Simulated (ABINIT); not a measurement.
Runs of ABINIT 10.8.3 (patched build) on HgF2. Symmetry: Fm-3m, No. 225, cubic system. Conventional cell: a = 5.540 Å, b = 5.540 Å, c = 5.540 Å, α = 90.00°, β = 90.00°, γ = 90.00°. Hg (site symmetry m-3m) has 8 F at 2.40 Å as nearest neighbours. F (site symmetry -43m) has 4 Hg at 2.40 Å as nearest neighbours. 

```csv
task,level,potentials or basis,cell,cutoff (eV),fine-grid cutoff,gap on the mesh (eV),pressure (GPa)
single point,PBEsol,PseudoDojo NC SR PBEsol v0.4.1 standard,as given,1143,-,0.80,-0.4
band structure,r2SCAN,JTH PAW PBE v2.0,as given,762,1360.57 eV,1.46,-0.1
single point,PBEsol,PseudoDojo NC SR PBEsol v0.4.1 standard,"atoms moved at random, drawn with an rms of 0.05 Å",1143,-,0.77,0.0
band structure,LDA,JTH PAW LDA v2.0,as given,626,1224.51 eV,0.66,(a)
band structure,PBEsol,PseudoDojo NC SR PBEsol v0.4.1 standard,as given,1143,-,0.80,-0.4
```

Alike in all rows: no spin polarisation; k mesh 8 × 8 × 8; smearing fermi-dirac 0.05 eV.

Q: Fill in the values left out.

A: (a) -4.9.

Caveats: spin-orbit coupling is left out, which moves the levels of the heavy elements; the PAW data sets were made with another functional, which shifts forces and pressure a little (some runs).

A k mesh can miss the band edges, and the runs leave out spin-orbit coupling on Hg.

The runs don't all hold the same shells in valence.

Wall-clock times with 3 atoms in the input: LDA band structure, 34 s; PBEsol band structure, 62 s; PBEsol single point (2 runs), 25 s to 3.4 min each; r2SCAN band structure, 2.2 min. They ran on 4 MPI ranks of Intel Xeon Platinum 8488C (Sapphire Rapids). Launch command: `mpirun --bind-to none -np 4 abinit run.abi > log 2>&1`. This isn't a like-for-like benchmark. The hosts were shared with other jobs, which can slow a run.
